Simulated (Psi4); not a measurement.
# CHF3 (trifluoromethane) at M06-2X/def2-SVPD

What is the vertical electron affinity of CHF3 (trifluoromethane) at M06-2X/def2-SVPD? 

Program for the calculation: Psi4 1.11.

**Experimental background.**

NIST CCCBDB quotes, for the gas: dipole moment 1.65 D.

The results are compared with them further down.

### Step 1. The molecule

CHF3: 5 atoms, total charge 0, spin state singlet. SMILES: `FC(F)F`. The coordinates come from a PBE0-D4/def2-TZVP relaxation.

Bond lengths: F1–C2 1.331 Å, C2–F3 1.331 Å, C2–F4 1.331 Å, C2–H5 1.093 Å. Angles: F1–C2–F3 108.5°, F1–C2–F4 108.5°, F3–C2–F4 108.5°, F1–C2–H5 110.4°, F3–C2–H5 110.4°, F4–C2–H5 110.4°.

### Step 2. A single-point energy at M06-2X/def2-SVPD

Input file job.dat:

```
memory 1600 mb

molecule geom {
  F     -0.668650    -0.329700     1.079190
  C      0.019500     0.056360     0.006820
  F      1.047350    -0.773770    -0.157470
  F     -0.772570    -0.035090    -1.059420
  H      0.374370     1.082210     0.130870
  units angstrom
  symmetry c1
  no_reorient
  no_com
}

set basis def2-SVPD
set puream true
set e_convergence 1e-09
set d_convergence 1e-08
set scf_type pk
set dft_radial_points 99
set dft_spherical_points 590

energy("m06-2x")
```

Command:

```bash
$ psi4 -i job.dat -o job.out -n 1
```

job.out:

```text
[...]
  Running in c1 symmetry.
[...]
  Nuclear repulsion =  133.952934315841162
[...]
  Multiplicity = 1
[...]
  Nalpha       = 17
  Nbeta        = 17
[...]
    Number of basis functions: 97
[...]
   @RKS iter   1:  -337.82584638753411   -1.78929e-01   4.48655e-03 ADIIS/DIIS
[...]
   @RKS iter  10:  -337.88775338176441    2.84217e-13   8.56080e-09 DIIS
[...]
    Orbital Energies [Eh]
    ---------------------
    Doubly Occupied:
       1A    -25.302882     2A    -25.302877     3A    -25.302870
       4A    -10.821547     5A     -1.461522     6A     -1.364879
       7A     -1.364877     8A     -0.828534     9A     -0.719099
      10A     -0.704290    11A     -0.704287    12A     -0.583856
      13A     -0.583853    14A     -0.545410    15A     -0.545409
      16A     -0.524215    17A     -0.488837
[...]
  @RKS Final Energy:  -337.88775338176441
   => Energetics <=
    Nuclear Repulsion Energy =            133.9529343158411621
    One-Electron Energy =                -734.7071285384023440
    Two-Electron Energy =                 280.6433930995178230
    DFT Exchange-Correlation Energy =     -17.7769522587210602
    Empirical Dispersion Energy =           0.0000000000000000
    VV10 Nonlocal Energy =                  0.0000000000000000
    Total Energy =                       -337.8877533817644121
[...]
 Multipole Moments:
 ------------------------------------------------------------------------------------
     Multipole            Electronic (a.u.)      Nuclear  (a.u.)        Total (a.u.)
 ------------------------------------------------------------------------------------
 L = 1.  Multiply by 2.5417464519 to convert [e a0] to [Debye]
 Dipole X            :          5.9878439           -5.7702031            0.2176407
 Dipole Y            :         17.3091059          -16.6799889            0.6291170
 Dipole Z            :          2.0933738           -2.0173015            0.0760722
 Magnitude           :                                                    0.6700318
[...]
```

Run time: 29 s. Hardware: 1 thread of AMD EPYC 7R43 (Zen 3), shared host; peak memory 0.76 GiB.

### Step 3. The doublet anion: energy and forces at UM06-2X/def2-SVPD

Input file job.in:

```
memory 1600 mb

molecule geom {
  -1 2
  F
  C 1 1.331379
  F 2 1.331384 1 108.51936
  F 2 1.331392 1 108.51995 3 117.74182
  H 2 1.092561 1 110.40751 3 -121.13036
  symmetry c1
  no_reorient
  no_com
}

set reference uks
set puream true
set e_convergence 1e-09
set d_convergence 1e-08
set scf_type pk
set dft_radial_points 99
set dft_spherical_points 590
set maxiter 100

e_tot, wfn = gradient("m06-2x/def2-SVPD", return_wfn=True)
print_variables()
```

Command:

```bash
$ psi4 -i job.in -o job.out -n 1
```

job.out:

```text
[...]
  Running in c1 symmetry.
[...]
  Nuclear repulsion =  133.952939064774938
[...]
  Multiplicity = 2
[...]
  Nalpha       = 18
  Nbeta        = 17
[...]
    Number of basis functions: 97
[...]
   @UKS iter   1:  -337.74419684396929   -9.72790e-02   4.34823e-03 DIIS/ADIIS
[...]
   @UKS iter  14:  -337.81384601751904    1.36424e-12   3.50774e-09 DIIS
[...]
   @S^2 Observed:                7.515961763E-01
[...]
    Orbital Energies [Eh]
    ---------------------
    Alpha Occupied:
       1A    -25.126216     2A    -25.126214     3A    -25.126208
       4A    -10.630402     5A     -1.284155     6A     -1.188556
       7A     -1.188554     8A     -0.649566     9A     -0.537812
      10A     -0.527974    11A     -0.527971    12A     -0.408447
      13A     -0.408443    14A     -0.369570    15A     -0.369567
      16A     -0.348872    17A     -0.306024    18A      0.101087
    Alpha Virtual:
      19A      0.208222    20A      0.213074    21A      0.213075
      22A      0.270829    23A      0.270830    24A      0.286586
      25A      0.286588    26A      0.293506    27A      0.347246
[...]
  @UKS Final Energy:  -337.81384601751904
   => Energetics <=
    Nuclear Repulsion Energy =            133.9529390647749381
    One-Electron Energy =                -740.6878869314969052
    Two-Electron Energy =                 286.7601352111215078
    DFT Exchange-Correlation Energy =     -17.8390333619185419
    Empirical Dispersion Energy =           0.0000000000000000
    VV10 Nonlocal Energy =                  0.0000000000000000
    Total Energy =                       -337.8138460175190403
[...]
 Multipole Moments:
 ------------------------------------------------------------------------------------
     Multipole            Electronic (a.u.)      Nuclear  (a.u.)        Total (a.u.)
 ------------------------------------------------------------------------------------
 L = 1.  Multiply by 2.5417464519 to convert [e a0] to [Debye]
 Dipole X            :          2.0412083           -1.3257348            0.7154735
 Dipole Y            :         -1.2328472            0.8006768           -0.4321704
 Dipole Z            :         -0.8871612            0.5761993           -0.3109619
 Magnitude           :                                                    0.8918357
[...]
  -Total Gradient:
     Atom            X                  Y                   Z
    ------   -----------------  -----------------  -----------------
       1       -0.000053137397     0.000064596041     0.004313020441
       2        0.002431511194    -0.001472907405    -0.001057084435
       3       -0.000071010845     0.004129949532    -0.001361843283
       4       -0.003660092437    -0.001870167884    -0.001369692471
       5        0.001280672485    -0.000769810252    -0.000554359916
[...]
```

Wall time 71 s (1 thread of AMD EPYC 7R43 (Zen 3), shared host); peak memory 0.77 GiB.

### Step 4. What came out

Level: M06-2X/def2-SVPD.

```
                                         quantity          value
                       singlet CHF3: total energy  -337.88775 Eh
                      singlet CHF3: dipole moment         1.70 D
                        singlet CHF3: HOMO energy      -13.30 eV
                        singlet CHF3: LUMO energy        0.87 eV
                      singlet CHF3: HOMO–LUMO gap       14.18 eV
                      doublet anion: total energy  -337.81385 Eh
doublet anion: HOMO energy (highest over α and β)        2.75 eV
 doublet anion: LUMO energy (lowest over α and β)        2.94 eV
                              doublet anion: ⟨S²⟩          0.752
          doublet anion: largest force on an atom     0.224 eV/Å
vertical electron affinity (to the doublet anion)      -2.011 eV
```

The anion lies 2.01 eV (46 kcal/mol) above the neutral: the electron isn't bound at this level, and such a value depends on the basis. At M06-2X/def2-SVPD: The measured dipole moment is 1.65 D (NIST CCCBDB); the computed value is 0.05 D (3 %) too high. The HOMO (doublet anion) lies at positive energy, 2.75 eV; only total energies tell whether the electron is bound.
